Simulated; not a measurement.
## A point defect in SnO2

Level of theory: DFT PBE, scalar-relativistic, plane waves, PAW. Settings: 420 eV cutoff, 2×2×2 k-mesh, shifted by half a step, Gaussian smearing of 0.01 eV, collinear spin in charge +1, -1 alone.

Host crystal, relaxed:

```yaml
crystal:
  lattice:
    - [4.82652, 0.00000, 0.00000]
    - [0.00000, 4.82837, 0.00000]
    - [0.00000, 0.00000, 3.23817]
  atoms:
    - { symbol: Sn, position: [0.50000, 0.50000, 0.50000] }
    - { symbol: Sn, position: [0.00000, 0.00000, 0.00000] }
    - { symbol: O, position: [0.30650, 0.30666, 0.00000] }
    - { symbol: O, position: [0.80650, 0.19334, 0.50000] }
    - { symbol: O, position: [0.19350, 0.80666, 0.50000] }
    - { symbol: O, position: [0.69350, 0.69334, 0.00000] }
```

Supercell of 48 atoms, rows in host cell vectors: 1 -1 -2; 1 1 2; -1 -1 2. Atoms relax at the host's cell, keeping the symmetry that the supercell leaves at the site. The cell is small, so energies carry finite-size errors of tenths of an eV. The host's Kohn–Sham gap is 0.68 eV. Atoms are taken from and returned to the elements' standard states. Charged cells are corrected for image charges with the computed static dielectric tensor (mean 13.0) and aligned with the host's potential at far atoms (alignment terms reach 0.15 eV). No band-filling term is added, and the Fermi level counts from the host's valence band top.

The defect is a foreign atom on a Sn site at (0.500, 0.500, 0.500) of the host cell.

```json
{"charge": "+1", "E_f at the valence band top (eV)": "-4.77", "over the neutral state (eV)": "0.31", "moment (μB)": "0.50", "largest move (Å)": "0.02", "atoms near the site": "4 O at 2.10 Å, 2 O at 2.11 Å"}
{"charge": "0", "E_f at the valence band top (eV)": "-5.07", "over the neutral state (eV)": "0.00", "moment (μB)": "0.00", "largest move (Å)": "0.02", "atoms near the site": "4 O at 2.10 Å, 2 O at 2.11 Å"}
{"charge": "-1", "E_f at the valence band top (eV)": "-2.95", "over the neutral state (eV)": "2.13", "moment (μB)": "0.39", "largest move (Å)": "0.02", "atoms near the site": "6 O at 2.10 Å"}
```

Among the charges computed the stable one is 0 at the valence band top and stays so across the gap. In charge +1, -1 the extra carrier would gain by moving to a band edge of the host, so it isn't bound in the gap. In charge +1, -1 the cell has partly filled bands: a level of the defect may be part filled, the carrier may sit in the host's bands, or levels may cross between the k points, so transitions that involve it are doubtful. Fractional moments come from partly filled bands of the small cell.

(1) Which element is it? Judge by the nearest distance in charge 0 and covalent radii.
A. Rb
B. Zr
C. K
D. Ba
E. Be

Answers

(1) B. The nearest neighbour is O at 2.10 Å, and the summed covalent radii with O are 2.81 Å for Ba, 1.62 Å for Be, 2.69 Å for K, 2.86 Å for Rb, 2.41 Å for Zr, so Zr fits best. Bonds can miss such sums by a tenth of an ångström or more.

Cost: 7 of the runs behind this (inputs of 2 to 48 atoms) needed 6.6 s to 3.1 min of wall time each (median 39 s), on 1 to 4 threads of Arm Neoverse V1 (where recorded). Of these: PBE single point, 14 s on 4 threads; PBE relaxation (3 runs), 72 s to 3.1 min each on 4 threads. Launch command of the longest: `dft run input.yaml --threads 4 --pin off --max-ram 6144MiB --backend cpu --events-out ev --progress --plain --runs-dir out`. The times give a sense of scale, and aren't a controlled comparison. Some machines were shared with other jobs. The program was a development build.
